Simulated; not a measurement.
**Li3As: input, output and frames of a trajectory**

All numbers below come from DFT PBE, scalar-relativistic, plane waves, PAW. The runs took a 420 eV cutoff, a shifted (0.5, 0.5, 0.5 steps) 2×2×2 mesh and Fermi–Dirac smearing (0.22 eV). The mesh is coarse. No spin polarisation.

16 atoms, starting at 1.10 times the perfect crystal's volume (space group P6_3/mmc, the cell as given, not relaxed at this level); constant energy, velocities drawn at 2600 K, fixed cell; 49 steps of 3 fs. The run is short and not equilibrated. The time step is on the long side.

The run converged.

Time: 100 s on 4 threads of AMD EPYC 7R43 64-Core Processor (Zen 3), on a shared host, peak memory 0.75 GiB.

Command:
```bash
dft run input.yaml --threads 4 --pin off --max-ram 5120MiB --backend cpu --events-out ev --progress --plain --runs-dir out
```

Input:
```yaml
crystal:
  lattice:
    - [-2.264305663, -3.9218924522, 0.0]
    - [-6.792916989, 3.9218924522, 0.0]
    - [0.0, 0.0, -8.0621077017]
  atoms:
    - { symbol: Li, position: [0.5, 0.5, 0.75] }
    - { symbol: Li, position: [0.0, 0.0, 0.75] }
    - { symbol: Li, position: [0.5, 0.5, 0.25] }
    - { symbol: Li, position: [0.0, 0.0, 0.25] }
    - { symbol: Li, position: [0.0, 0.6666666667, 0.403] }
    - { symbol: Li, position: [0.5, 0.1666666667, 0.403] }
    - { symbol: Li, position: [0.0, 0.3333333333, 0.903] }
    - { symbol: Li, position: [0.5, 0.8333333333, 0.903] }
    - { symbol: Li, position: [0.0, 0.6666666667, 0.097] }
    - { symbol: Li, position: [0.5, 0.1666666667, 0.097] }
    - { symbol: Li, position: [0.0, 0.3333333333, 0.597] }
    - { symbol: Li, position: [0.5, 0.8333333333, 0.597] }
    - { symbol: As, position: [0.0, 0.6666666667, 0.75] }
    - { symbol: As, position: [0.5, 0.1666666667, 0.75] }
    - { symbol: As, position: [0.0, 0.3333333333, 0.25] }
    - { symbol: As, position: [0.5, 0.8333333333, 0.25] }
basis:
  ecutwfc: 420
kpoints:
  mp_grid: { grid: [2, 2, 2], shift: [0.5, 0.5, 0.5] }
hamiltonian:
  xc: pbe
scf:
  occupations: { method: fermi_dirac, width: 0.2241 }
  lower_state_search: "off"
  convergence: { dr2_threshold: 1.0e-07 }
output:
  forces: true
  stress: true
md:
  timestep: 3.0
  n_steps: 49
  ensemble: nve
  temperature: 2600.0
  initial_velocities: maxwell_boltzmann
  seed: 69389
```

Output (its end):
```
...
SCF converged after 7 iterations
Free energy (F): -21889.445461 eV
Harris-Foulkes:  -21889.445461 eV  (|F-HF|=4.27e-9)
Internal energy: -21889.338070 eV  (E = F + TS)
E sigma→0 (E₀):  -21889.391766 eV
Entropy (-TS):   -0.107391 eV (-6.712 meV/atom)
Fermi energy:    4.064524 eV
--- Per-component energies (eV) ---
  E_band       = -2234.247497
  E_kinetic    = 676.762489
  E_local      = -10635.258340  (includes V_loc(G=0)·N_el)
  E_nonlocal   = -3079.763296
  E_hartree    = 5257.472027
  E_xc         = -446.312718
  E_vxc        = -484.104517  (∫ρ·V_xc dr)
  E_paw        = -7594.692613  (= ΣΔE_a)
  E_vpaw       = 773.167314  (= ΣTr[D̂ρ^β])
  E_aug_tail   = 0.000184  (compensation charges beyond the density's cutoff)
  E_ewald      = -6067.545804
  E_smearing   = -0.107391  (= −TS)
  E_closure    = -0.000000  (closes the sum)
  Σ components = -21889.445461   (vs F -21889.445461, Δ=0.00e0)
--- Forces (eV/Å), atoms counted from 1 ---
  atom   1  Li    -0.08325097    -0.22181931     0.06627195
  atom   2  Li    -0.52129429     0.15815123    -0.11705283
  atom   3  Li    -0.21292755     0.24479614    -0.31214636
  atom   4  Li     0.11300924     1.06805454     0.44003114
  atom   5  Li     0.49700485     0.35710680    -0.05893207
  atom   6  Li     0.11617241     0.23802206    -0.08792206
  atom   7  Li     0.01751256    -0.35748896     0.21772822
  atom   8  Li     0.38189698     0.34398946    -0.41935900
  atom   9  Li    -0.92947737     0.22853555     0.53261229
  atom  10  Li     0.65017239    -0.19657314    -0.10802920
  atom  11  Li    -0.54458882    -0.35367646     0.16325868
  atom  12  Li    -0.17464656     0.12494692    -0.68541893
  atom  13  As     0.88775827    -0.75558337     0.50430157
  atom  14  As    -1.12545790     0.51824839    -0.39384193
  atom  15  As     0.14774469     0.52716283    -0.30427528
  atom  16  As     0.78040549    -1.92382527     0.56273051
  max |Σ_I F_I| component: 4.74e-5 eV/Å
--- Stress (GPa, compression-positive) ---
        0.459801      -0.752877      -0.300901
       -0.752877      -0.657077       0.967331
       -0.300901       0.967331       0.200752
  P = ⅓ Tr σ = 0.0012 GPa (0.012 kbar)
--- MD trajectory: 49 steps, t = 0.0 → 147.0 fs ---
  final state: T = 1092.8 K   F+E_penalty+E_count = -21889.44546148 eV   E_kin = 2.118865 eV
  conserved energy: peak-to-peak 2.730e-2 eV (1.707e-3 eV/atom) over 147.0 fs
```

Frames along the run (Å, eV/Å; dE is the potential energy from the first frame):

```xyz
16
Lattice="-2.264 -3.922 0.000 -6.793 3.922 0.000 0.000 0.000 -8.062" Properties=species:S:1:pos:R:3:forces:R:3 pbc="T T T" time_fs=0.00 dE_eV=0.0000 T_K=2600
Li   -4.529    0.000   -6.047    0.058   -0.033    0.000
Li    0.000    0.000   -6.047    0.058   -0.033    0.000
Li   -4.529    0.000   -2.016   -0.058    0.033    0.000
Li    0.000    0.000   -2.016   -0.058    0.033    0.000
Li   -4.529    2.615   -3.249    0.001   -0.001   -0.443
Li   -2.264   -1.307   -3.249    0.001   -0.001   -0.443
Li   -2.264    1.307   -7.280   -0.001    0.001   -0.443
Li   -6.793    1.307   -7.280   -0.001    0.001   -0.443
Li   -4.529    2.615   -0.782    0.001   -0.001    0.443
Li   -2.264   -1.307   -0.782    0.001   -0.001    0.443
Li   -2.264    1.307   -4.813   -0.001    0.001    0.443
Li   -6.793    1.307   -4.813   -0.001    0.001    0.443
As   -4.529    2.615   -6.047   -0.035    0.020    0.000
As   -2.264   -1.307   -6.047   -0.035    0.020    0.000
As   -2.264    1.307   -2.016    0.035   -0.020    0.000
As   -6.793    1.307   -2.016    0.035   -0.020    0.000
16
Lattice="-2.264 -3.922 0.000 -6.793 3.922 0.000 0.000 0.000 -8.062" Properties=species:S:1:pos:R:3:forces:R:3 pbc="T T T" time_fs=12.00 dE_eV=1.1276 T_K=2021
Li   -4.539    0.043   -6.174    0.069   -0.174   -0.086
Li    0.132    0.130   -6.235   -0.271   -0.577    0.085
Li   -4.444    0.254   -1.913   -0.195   -0.754   -0.086
Li   -0.103   -0.015   -1.806    0.232    0.247   -0.273
Li   -4.605    2.626   -3.676   -0.384    0.390    1.102
Li   -2.001   -1.250   -3.511   -0.544    0.103    0.532
Li   -2.118    1.187   -7.208   -0.216    0.326   -0.446
Li   -6.699    1.114   -7.628    0.085    0.296    0.464
Li   -4.581    2.754   -0.803    0.332   -0.424    0.004
Li   -2.073   -1.150   -0.553   -0.471   -0.236   -0.370
Li   -2.839    1.411   -4.703    1.190   -0.441    0.444
Li   -7.096    1.452   -4.954    0.687   -0.257    0.219
As   -4.437    2.652   -6.062   -0.828    0.317   -0.841
As   -2.334   -1.328   -6.072    0.306    0.406    0.054
As   -2.318    1.343   -1.911    0.580    0.125   -0.209
As   -6.743    1.189   -2.006   -0.572    0.652   -0.592
16
Lattice="-2.264 -3.922 0.000 -6.793 3.922 0.000 0.000 0.000 -8.062" Properties=species:S:1:pos:R:3:forces:R:3 pbc="T T T" time_fs=24.00 dE_eV=3.2103 T_K=958
Li   -4.534    0.055   -6.317    0.243   -0.112   -0.086
Li    0.216    0.151   -6.407   -0.233   -0.679    0.109
Li   -4.400    0.363   -1.827   -0.382   -1.122   -0.151
Li   -0.161    0.018   -1.652    0.426    0.314   -0.502
Li   -4.765    2.718   -3.889   -0.902    0.801    1.933
Li   -1.841   -1.170   -3.673   -0.752    0.323    1.047
Li   -2.016    1.132   -7.221   -0.500    0.590   -0.122
Li   -6.588    0.980   -7.874    0.110    0.535    1.739
Li   -4.572    2.806   -0.817    0.369   -0.899   -0.075
Li   -1.973   -1.041   -0.393   -0.679   -0.506   -0.812
Li   -3.183    1.422   -4.503    1.710   -0.892    0.352
Li   -7.263    1.542   -5.050    1.239   -0.652   -0.018
As   -4.359    2.695   -6.095   -1.103    0.430   -1.631
As   -2.398   -1.342   -6.096    0.382    0.497    0.233
As   -2.360    1.382   -1.809    1.075    0.144   -0.240
As   -6.703    1.082   -2.008   -1.005    1.228   -1.777
16
Lattice="-2.264 -3.922 0.000 -6.793 3.922 0.000 0.000 0.000 -8.062" Properties=species:S:1:pos:R:3:forces:R:3 pbc="T T T" time_fs=33.00 dE_eV=2.7815 T_K=1171
Li   -4.499    0.049   -6.435    0.364    0.046    0.072
Li    0.247    0.081   -6.522   -0.283   -0.378    0.201
Li   -4.413    0.303   -1.782   -0.160   -1.051   -0.188
Li   -0.152    0.082   -1.598    0.434    0.273   -0.465
Li   -4.990    2.883   -3.812   -0.308    0.377    0.884
Li   -1.817   -1.073   -3.666   -0.563    0.111    0.801
Li   -2.001    1.163   -7.251   -0.530    0.513    0.097
Li   -6.493    0.946   -7.855   -0.022    0.549    1.372
Li   -4.517    2.736   -0.836    0.242   -0.684   -0.001
Li   -1.983   -1.021   -0.372   -0.632   -0.511   -0.837
Li   -3.228    1.325   -4.309    0.890   -0.223   -0.069
Li   -7.236    1.531   -5.122    0.941   -0.559   -0.056
As   -4.314    2.732   -6.137   -1.089    0.020   -0.506
As   -2.441   -1.346   -6.112    0.750    0.270    0.534
As   -2.380    1.412   -1.736    1.095   -0.135   -0.301
As   -6.685    1.016   -2.030   -1.129    1.382   -1.537
16
Lattice="-2.264 -3.922 0.000 -6.793 3.922 0.000 0.000 0.000 -8.062" Properties=species:S:1:pos:R:3:forces:R:3 pbc="T T T" time_fs=45.00 dE_eV=2.3150 T_K=1408
Li   -4.393    0.050   -6.575    0.223    0.184    0.323
Li    0.236   -0.071   -6.638   -0.415    0.120    0.306
Li   -4.453    0.051   -1.755    0.066   -0.318   -0.222
Li   -0.069    0.213   -1.599    0.110    0.117   -0.066
Li   -5.335    3.153   -3.571    0.254   -0.518   -0.307
Li   -1.874   -0.936   -3.527   -0.106   -0.507    0.209
Li   -2.069    1.286   -7.269   -0.302    0.086    0.372
Li   -6.376    0.994   -7.624   -0.370    0.425   -0.247
Li   -4.411    2.539   -0.859   -0.286    0.117    0.155
Li   -2.102   -1.078   -0.482   -0.311   -0.220   -0.353
Li   -3.143    1.167   -4.071    0.033    0.587   -0.662
Li   -7.048    1.427   -5.221    0.242   -0.160    0.256
As   -4.272    2.782   -6.200   -1.038   -0.403    0.313
As   -2.485   -1.348   -6.123    1.480   -0.082    0.758
As   -2.388    1.449   -1.644    1.157   -1.044   -0.642
As   -6.679    0.951   -2.080   -0.736    1.617   -0.196
16
Lattice="-2.264 -3.922 0.000 -6.793 3.922 0.000 0.000 0.000 -8.062" Properties=species:S:1:pos:R:3:forces:R:3 pbc="T T T" time_fs=57.00 dE_eV=3.4252 T_K=843
Li   -4.249    0.088   -6.654   -0.324    0.301    0.362
Li    0.145   -0.201   -6.693   -0.371    0.513    0.401
Li   -4.489   -0.248   -1.774   -0.147    1.284   -0.371
Li    0.031    0.366   -1.611   -0.461   -0.100    0.496
Li   -5.640    3.323   -3.387    0.262   -1.110   -1.073
Li   -1.955   -0.895   -3.343    0.175   -0.837   -0.193
Li   -2.195    1.429   -7.216    0.097   -0.203    0.468
Li   -6.328    1.125   -7.430   -0.470    0.161   -1.179
Li   -4.365    2.360   -0.853   -0.895    0.604    0.161
Li   -2.281   -1.178   -0.658    0.121    0.154    0.436
Li   -3.042    1.120   -3.960   -0.230    0.880   -0.922
Li   -6.807    1.288   -5.262   -0.167    0.054    0.919
As   -4.249    2.824   -6.259   -0.899   -0.686    0.329
As   -2.503   -1.352   -6.121    1.858   -0.349    0.728
As   -2.375    1.466   -1.564    1.415   -2.512   -0.974
As   -6.685    0.916   -2.136    0.035    1.846    0.412
16
Lattice="-2.264 -3.922 0.000 -6.793 3.922 0.000 0.000 0.000 -8.062" Properties=species:S:1:pos:R:3:forces:R:3 pbc="T T T" time_fs=69.00 dE_eV=3.3416 T_K=884
Li   -4.165    0.181   -6.663   -0.626    0.108    0.259
Li   -0.018   -0.232   -6.667   -0.158    0.636    0.525
Li   -4.551   -0.313   -1.867   -0.214    1.457   -0.430
Li    0.050    0.495   -1.535   -0.365   -0.545    0.458
Li   -5.887    3.290   -3.398    0.449   -0.645   -0.734
Li   -2.008   -1.011   -3.198    0.097   -0.528   -0.538
Li   -2.300    1.535   -7.077    0.572   -0.253    0.088
Li   -6.376    1.285   -7.450   -0.592   -0.248   -0.791
Li   -4.477    2.294   -0.822   -0.335    0.588   -0.218
Li   -2.439   -1.246   -0.749    0.330    0.594    1.039
Li   -2.979    1.239   -4.025    0.001    0.593   -0.611
Li   -6.593    1.156   -5.134   -0.191    0.047    0.746
As   -4.243    2.854   -6.312   -1.143   -0.520    0.329
As   -2.487   -1.361   -6.106    1.602   -0.315    0.635
As   -2.337    1.438   -1.502    0.779   -2.404   -0.932
As   -6.693    0.915   -2.185   -0.206    1.436    0.173
16
Lattice="-2.264 -3.922 0.000 -6.793 3.922 0.000 0.000 0.000 -8.062" Properties=species:S:1:pos:R:3:forces:R:3 pbc="T T T" time_fs=78.00 dE_eV=2.6044 T_K=1261
Li   -4.180    0.268   -6.634   -0.537   -0.194    0.124
Li   -0.163   -0.174   -6.581    0.123    0.470    0.523
Li   -4.622   -0.175   -1.991    0.289    0.183   -0.133
Li    0.016    0.527   -1.417    0.049   -0.788    0.121
Li   -6.016    3.174   -3.507    0.552    0.019   -0.214
Li   -2.034   -1.171   -3.154   -0.039   -0.233   -0.554
Li   -2.310    1.582   -6.956    0.668   -0.256   -0.303
Li   -6.487    1.379   -7.574   -0.587   -0.445   -0.063
Li   -4.612    2.322   -0.822    0.337    0.490   -0.421
Li   -2.518   -1.225   -0.691    0.226    0.753    0.955
Li   -2.935    1.410   -4.156    0.186    0.285   -0.192
Li   -6.458    1.062   -4.938   -0.189   -0.119    0.072
As   -4.252    2.870   -6.348   -1.383   -0.196    0.468
As   -2.455   -1.372   -6.086    1.116   -0.068    0.585
As   -2.298    1.388   -1.466    0.047   -1.058   -1.048
As   -6.700    0.931   -2.220   -0.858    1.159    0.080
16
Lattice="-2.264 -3.922 0.000 -6.793 3.922 0.000 0.000 0.000 -8.062" Properties=species:S:1:pos:R:3:forces:R:3 pbc="T T T" time_fs=90.00 dE_eV=2.2997 T_K=1420
Li   -4.289    0.347   -6.578   -0.218   -0.338   -0.061
Li   -0.326   -0.024   -6.379    0.596   -0.014    0.296
Li   -4.651    0.032   -2.173    0.982   -0.633    0.250
Li   -0.018    0.439   -1.242    0.263   -0.504   -0.202
Li   -6.094    3.033   -3.686    0.510    0.625    0.158
Li   -2.076   -1.424   -3.184   -0.132   -0.005   -0.190
Li   -2.222    1.601   -6.854    0.030   -0.177   -0.719
Li   -6.731    1.428   -7.742   -0.234   -0.391    0.528
Li   -4.730    2.440   -0.892    0.736    0.208   -0.299
Li   -2.588   -1.075   -0.463   -0.033    0.345    0.107
Li   -2.844    1.684   -4.359    0.213   -0.004    0.279
Li   -6.312    0.910   -4.679   -0.227   -0.408   -0.784
As   -4.286    2.888   -6.387   -1.262    0.036    0.630
As   -2.396   -1.387   -6.051    0.529    0.304    0.743
As   -2.246    1.306   -1.436   -0.428    0.089   -1.118
As   -6.726    0.972   -2.264   -1.325    0.867    0.382
16
Lattice="-2.264 -3.922 0.000 -6.793 3.922 0.000 0.000 0.000 -8.062" Properties=species:S:1:pos:R:3:forces:R:3 pbc="T T T" time_fs=102.00 dE_eV=2.4582 T_K=1339
Li   -4.440    0.364   -6.532    0.130   -0.146   -0.171
Li   -0.375    0.123   -6.118    0.731   -0.540    0.024
Li   -4.505    0.129   -2.308    0.500   -0.416    0.482
Li   -0.009    0.251   -1.107   -0.025   -0.139   -0.415
Li   -6.071    3.003   -3.837    0.341    0.387    0.289
Li   -2.142   -1.679   -3.254   -0.048    0.148    0.118
Li   -2.126    1.585   -6.892   -0.523   -0.061   -0.773
Li   -7.020    1.401   -7.812    0.257   -0.164    0.664
Li   -4.706    2.598   -1.019    0.751   -0.236   -0.046
Li   -2.662   -0.857   -0.213   -0.126   -0.205   -0.701
Li   -2.713    1.958   -4.511    0.111   -0.272    0.387
Li   -6.211    0.687   -4.564   -0.283   -0.091   -0.864
As   -4.344    2.907   -6.415   -0.984   -0.039    0.613
As   -2.326   -1.397   -6.001    0.085    0.637    0.925
As   -2.201    1.224   -1.427   -0.303    0.687   -1.117
As   -6.774    1.029   -2.301   -0.613    0.450    0.587
16
Lattice="-2.264 -3.922 0.000 -6.793 3.922 0.000 0.000 0.000 -8.062" Properties=species:S:1:pos:R:3:forces:R:3 pbc="T T T" time_fs=114.00 dE_eV=2.7962 T_K=1165
Li   -4.567    0.354   -6.522    0.358    0.134   -0.284
Li   -0.288    0.171   -5.855    0.309   -0.540   -0.398
Li   -4.262    0.142   -2.352   -0.246   -0.202    0.352
Li   -0.002    0.029   -1.053   -0.208   -0.103   -0.531
Li   -5.979    3.043   -3.928    0.214   -0.268    0.545
Li   -2.218   -1.904   -3.302    0.059    0.287    0.271
Li   -2.119    1.556   -7.069   -0.239    0.061   -0.018
Li   -7.262    1.341   -7.754    0.481    0.006    0.498
Li   -4.534    2.712   -1.157    0.612   -0.436    0.128
Li   -2.759   -0.680   -0.089   -0.018   -0.730   -0.690
Li   -2.558    2.174   -4.591    0.110   -0.656    0.149
Li   -6.168    0.455   -4.605   -0.396    0.790    0.029
As   -4.420    2.925   -6.432   -0.792   -0.390    0.349
As   -2.255   -1.395   -5.935   -0.492    0.812    0.536
As   -2.161    1.155   -1.438    0.075    1.116   -1.273
As   -6.833    1.094   -2.327    0.173    0.119    0.337
16
Lattice="-2.264 -3.922 0.000 -6.793 3.922 0.000 0.000 0.000 -8.062" Properties=species:S:1:pos:R:3:forces:R:3 pbc="T T T" time_fs=123.00 dE_eV=3.0939 T_K=1013
Li   -4.619    0.360   -6.549    0.328    0.219   -0.265
Li   -0.177    0.136   -5.705   -0.045   -0.265   -0.729
Li   -4.104    0.122   -2.338   -0.699   -0.215    0.005
Li   -0.021   -0.151   -1.081   -0.082   -0.125   -0.495
Li   -5.881    3.047   -3.928    0.163   -0.582    0.730
Li   -2.268   -2.037   -3.305    0.077    0.357    0.296
Li   -2.150    1.542   -7.214   -0.001    0.147    0.735
Li   -7.384    1.294   -7.643    0.473    0.045    0.252
Li   -4.324    2.744   -1.246    0.315   -0.287    0.224
Li   -2.834   -0.637   -0.086    0.153   -0.996   -0.404
Li   -2.427    2.257   -4.629    0.069   -0.777   -0.034
Li   -6.186    0.373   -4.645   -0.289    1.184    0.444
As   -4.487    2.934   -6.441   -0.519   -0.650    0.153
As   -2.207   -1.384   -5.879   -0.867    0.801    0.158
As   -2.131    1.116   -1.462    0.438    1.321   -1.376
As   -6.876    1.144   -2.343    0.486   -0.175    0.304
16
Lattice="-2.264 -3.922 0.000 -6.793 3.922 0.000 0.000 0.000 -8.062" Properties=species:S:1:pos:R:3:forces:R:3 pbc="T T T" time_fs=135.00 dE_eV=2.9626 T_K=1078
Li   -4.636    0.402   -6.627    0.082    0.085   -0.058
Li   -0.039    0.047   -5.629   -0.324    0.000   -0.658
Li   -4.016    0.059   -2.324   -0.820   -0.127   -0.340
Li   -0.058   -0.408   -1.199    0.097    0.142   -0.200
Li   -5.721    2.954   -3.804    0.187   -0.406    0.544
Li   -2.322   -2.153   -3.260    0.060    0.322    0.165
Li   -2.194    1.543   -7.277    0.020   -0.078    0.938
Li   -7.464    1.241   -7.458    0.405    0.140   -0.129
Li   -3.999    2.742   -1.324   -0.310    0.070    0.322
Li   -2.902   -0.747   -0.152    0.506   -0.750   -0.204
Li   -2.248    2.236   -4.686   -0.241   -0.574   -0.105
Li   -6.255    0.461   -4.632   -0.068    0.850    0.013
As   -4.583    2.935   -6.449    0.158   -0.708    0.327
As   -2.157   -1.356   -5.801   -1.109    0.681   -0.146
As   -2.083    1.085   -1.515    0.628    1.153   -0.959
As   -6.925    1.208   -2.359    0.729   -0.802    0.490
16
Lattice="-2.264 -3.922 0.000 -6.793 3.922 0.000 0.000 0.000 -8.062" Properties=species:S:1:pos:R:3:forces:R:3 pbc="T T T" time_fs=147.00 dE_eV=2.9351 T_K=1093
Li   -4.635    0.460   -6.718   -0.083   -0.222    0.066
Li    0.035   -0.044   -5.678   -0.521    0.158   -0.117
Li   -4.079   -0.024   -2.372   -0.213    0.245   -0.312
Li   -0.078   -0.625   -1.351    0.113    1.068    0.440
Li   -5.517    2.791   -3.579    0.497    0.357   -0.059
Li   -2.363   -2.205   -3.184    0.116    0.238   -0.088
Li   -2.233    1.528   -7.168    0.018   -0.357    0.218
Li   -7.463    1.218   -7.296    0.382    0.344   -0.419
Li   -3.736    2.752   -1.336   -0.929    0.229    0.533
Li   -2.872   -1.002   -0.260    0.650   -0.197   -0.108
Li   -2.116    2.100   -4.759   -0.545   -0.354    0.163
Li   -6.344    0.713   -4.621   -0.175    0.125   -0.685
As   -4.676    2.923   -6.451    0.888   -0.756    0.504
As   -2.128   -1.316   -5.727   -1.125    0.518   -0.394
As   -2.025    1.075   -1.586    0.148    0.527   -0.304
As   -6.962    1.256   -2.365    0.780   -1.924    0.563
```